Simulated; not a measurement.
# Ni: no result

Ni is taken as a measured crystal structure (space group Fm-3m), 1 atom in the cell. Source: COD entry 4320486; the sample's temperature and pressure aren't taken into account, and it need not be the stable phase.

Method: DFT, PBE, PAW, plane waves, scalar-relativistic (development build ahead of 0.2.0).

```yaml
crystal:
  lattice:
    - [0.0, 1.76144, 1.76144]
    - [1.76144, 0.0, 1.76144]
    - [1.76144, 1.76144, 0.0]
  atoms:
    - { symbol: Ni, position: [0.0, 0.0, 0.0], spin: 2.0 }
magnetization:
  spin_polarized: true
hamiltonian:
  xc: pbe
  pseudopotentials: { kind: paw }
basis:
  ecutwfc: 420
kpoints:
  mp_grid: { grid: [15, 15, 15] }
scf:
  occupations: { method: gaussian, width: 0.1 }
  lower_state_search: "off"
  max_iter: 5
output:
  forces: true
  stress: true
```

The starting density is a sum of atomic densities.

A small moment in a metal is sensitive to the mesh and the smearing. With one magnetic atom in the cell its copies can only be parallel; orders in a larger cell may lie lower. Only one magnetic start was run, with no search, so the state need not be the lowest.

Command:
```sh
dft run input.yaml --threads 2 --pin off --max-ram 5120MiB --backend cpu --events-out ev --progress --plain --runs-dir out
```

Wall time and machine: 0.83 s on 2 threads of Intel(R) Xeon(R) Platinum 8488C (Sapphire Rapids), on a shared host, peak memory 0.36 GiB.

```csv
iteration,Harris–Foulkes energy + 5840 (eV),largest residual (eV),M (μB),absolute moment (μB)
1,0.5480,1.45e+00,0.94,1.05
2,0.4389,8.41e-01,0.90,1.00
3,0.2762,1.72e-02,0.67,0.79
4,0.2733,2.03e-03,0.65,0.76
5,0.2720,7.93e-03,0.66,0.76
```

The run ends with: did not converge after 5 iterations: dr2 = 7.93e-3 (threshold 1.00e-7), under the density mixer `msr1`, which `scf.mixing.algorithm: auto` chose by the deck's other keys (type `scf.mixing.algorithm: msr1` to keep it) [...]

**Question.** What is the cause, and what cures it?

**Answer.** The run is cut off after 5 iterations, too early to settle (residual 1.4e+00 eV at the start, 7.9e-03 eV at the end). The setting at fault is “iteration limit 5”: with the default settings (MSR1 mixing, preconditioner none) the same cell converges in 9 iterations, spin-polarised, site moments Ni1 0.70 μB, total 0.66 μB per cell, no gap on the k-mesh. The iteration limit is simply too low.
